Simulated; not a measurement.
## LuSb: the effect of target pressure

Crystal: LuSb.

```xyz
2
Lattice="0.0000 3.0393 3.0393 3.0393 0.0000 3.0393 3.0393 3.0393 0.0000" Properties=species:S:1:pos:R:3 pbc="T T T"
Lu    0.0000    0.0000    0.0000
Sb    3.0393    3.0393    3.0393
```

The cell is a database's computed one.

Alike in all runs:

```yaml
Program: an electronic-structure code
Task: relaxation of cell and atoms
Functional: PBE
Potentials_or_basis: built-in PAW
Cutoff: "420 eV (not typed: the program's choice for these potentials)"
k_mesh: 8 × 8 × 8
Occupations: fermi-dirac, width 0.05 eV
Spin: no spin polarisation
```

Each run relaxes the cell or the atoms first.

```csv
target pressure,relaxed volume (Å³/atom)
0 GPa,28.29
2 GPa,?
5 GPa,26.37
10 GPa,24.94
20 GPa,22.86
30 GPa,21.38
```

Task: What does the run with target pressure 2 GPa give?

Result: Relaxed volume 27.47 Å³/atom.

Worked out: In Murnaghan's law V^(-B') rises as a straight line in P. The other rows fit best with B' = 3.5, V0 = 28.29 Å³/atom and B0 = 63 GPa, which gives 27.45 Å³/atom at 2 GPa, against the run's 27.47.

Caveats: the plane-wave basis is chosen anew once the cell has moved, so the energies of steps on either side of that aren't comparable; the volume moved by over 15 % (some runs).

Run times: 6 timed runs behind this (PBE cell relaxation; inputs of 2 atoms) took 6 to 12 s of wall time each (median 8.7 s), on 2 threads of Arm Neoverse V1. Launch command: `dft run input.yaml --threads 2 --pin off --max-ram 5632MiB --backend cpu --events-out ev --progress --plain --runs-dir out`. The hosts were shared with other jobs. The program was a development build.
